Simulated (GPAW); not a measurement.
Co:

```
Co
1.0
     2.47200    0.00000    0.00000
    -1.23600    2.14081    0.00000
     0.00000    0.00000    4.02114
Co
2
Cartesian
  1.2360 0.7136 3.0159
  0.0000 1.4272 1.0053
```

| Quantity | Value |
| --- | --- |
| Program | GPAW 26.7.0 |
| Task | relaxation of cell and atoms |
| Functional | PBE |
| Potentials or basis | GPAW PAW data sets (gpaw-data 1.2.1) |
| Cutoff | 600 eV |
| Basis | pw |
| k mesh | 9 × 9 × 5 |
| Occupations | fermi-dirac, width 0.05 eV |
| Spin | collinear spin, ferromagnetic start |
| Starting moments | [2.0, 2.0] μB |

At the start: pressure 3.7 GPa; volume 10.64 Å³/atom.

Question: Where does the relaxation end?

Answer: Over 3 steps the energy falls by 3.3 meV/atom and the volume is 10.80 Å³/atom (+1.5 %); space group P6_3/mmc (No. 194, to 0.05 Å); moment 3.08 μB per cell.

Step by step:
```
step  energy change (eV)  largest force (eV/Å)  pressure (GPa)  volume (Å³)
   1              0.0000                0.0000            3.66        21.28
   2             -0.0030                0.0000            2.39        21.39
   3             -0.0066                0.0000            0.05        21.61
```

Final structure:
```yaml
crystal:
  lattice:
    - [2.48559, 0.00000, 0.00000]
    - [-1.24279, 2.15258, 0.00000]
    - [0.00000, 0.00000, 4.03822]
  atoms:
    - { symbol: Co, position: [0.66667, 0.33333, 0.75000] }
    - { symbol: Co, position: [0.33333, 0.66667, 0.25000] }
```

Caveat: each step starts from the last one's moments, so a moment once lost doesn't come back; the real-space grid changes only in steps as the cell moves.

The PBE cell relaxation behind this (2 atoms in its input) took 48 s of wall time on one thread of Intel Xeon 6975P-C (Granite Rapids). The host was shared with other jobs, which can slow a run.
